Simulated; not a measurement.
InTe, DFT, LDA, all-electron LAPW, scalar-relativistic, run on 1 thread of Arm Neoverse V2 on a shared host.

The cell comes from COD entry 1537671, which wasn't checked; take it as a given geometry. The listed cell was then made from it by scaling, straining or moving an atom.

Command: `dft run input.yaml --threads 1 --pin off --max-ram 3072MiB --backend cpu --events-out ev --progress --plain --runs-dir out`

```yaml
crystal:
  lattice:
    - [3.6575054478, 0.0, 0.0]
    - [0.0, 3.6575054478, 0.0]
    - [0.0, 0.0, 3.6575054478]
  atoms:
    - { symbol: In, position: [0.0, 0.0, 0.0] }
    - { symbol: Te, position: [0.5, 0.5, 0.5] }
kpoints:
  mp_grid: { grid: [10, 10, 10] }
  band_path:
    path:
      - [0.0, 0.0, 0.0]
      - [0.0, 0.5, 0.0]
      - [0.5, 0.5, 0.0]
      - [0.0, 0.0, 0.0]
      - [0.5, 0.5, 0.5]
      - [0.0, 0.5, 0.0]
      - [0.5, 0.5, 0.5]
      - [0.5, 0.5, 0.0]
    npoints: 5
scf:
  occupations: { method: fermi_dirac, width: 0.05 }
hamiltonian:
  xc: lda
  pseudopotentials: { kind: all_electron, lapw: { basis_error: 0.001 } }
output:
  forces: true
  stress: true
  eigenvalues: true
```

Task: How large is the problem that the program sets up?

Result: 56 irreducible k-points, 257 plane waves at Γ, 27 bands.

Task: About how long does it take, and how much memory does it use?

Result: 18 s of wall time for 9 SCF iterations, with a peak of 0.35 GiB. Times on shared machines scatter by tens of per cent.
